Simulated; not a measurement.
Runs of the program on LaN. It takes space group P4/nmm (No. 129, tetragonal). The conventional cell has a = 4.458 Å, b = 4.458 Å, c = 3.756 Å, α = 90.00°, β = 90.00°, γ = 90.00°. La (site symmetry 4mm) is surrounded by 4 N at 2.44 Å. N (site symmetry -4m2) is surrounded by 4 La at 2.44 Å. The cell comes from a database or a generator and needn't be the stable form of this composition.

```tsv
task	level	cell	k mesh	cutoff (eV)	smearing	points for each segment of the path	gap on the mesh (eV)	pressure (GPa)	largest force (eV/Å)
relaxation of cell and atoms	PBE0	relaxed	4 × 4 × 4	420	fermi-dirac 0.05 eV	-	3.10	0.0	-
phonons	PBE	as given	6 × 6 × 6	420	fixed	-	1.69	-	-
band structure	PBEsol	as given	6 × 6 × 7	420	fermi-dirac 0.05 eV	14	1.63	(a)	0.15
band structure	r2SCAN	as given	6 × 6 × 7	500	fermi-dirac 0.05 eV	14	2.01	-0.9	(b)
```

Alike in all rows: potentials or basis built-in PAW; no spin polarisation.

**Question.** Fill in the values left out.

**Answer.** (a) -4.1; (b) 0.02.

Caveats: spin-orbit coupling is left out, which moves the levels of the heavy elements; the PAW data sets come from PBE, with cores solved anew for the run's functional, which leaves a small shift of forces and pressure (some runs); the magnetic or orbital state may not be the lowest (some runs); the plane-wave basis is chosen anew once the cell has moved, so the energies of steps on either side of that aren't comparable (some runs).

A k mesh can miss the band edges, and the runs leave out spin-orbit coupling on La.

Wall time of the runs: PBEsol band structure (4 atoms), 11 s on one thread; r2SCAN band structure (4 atoms), 32 s on one thread; PBE phonon run, 1.9 min on one thread; PBE0 cell relaxation (4 atoms), 3.4 min on 2 threads. They ran on Intel Xeon at 2.3 GHz or Intel Xeon at 2.7 GHz. This isn't a like-for-like benchmark. The hosts were shared, so the times are rough. The program was a development build.
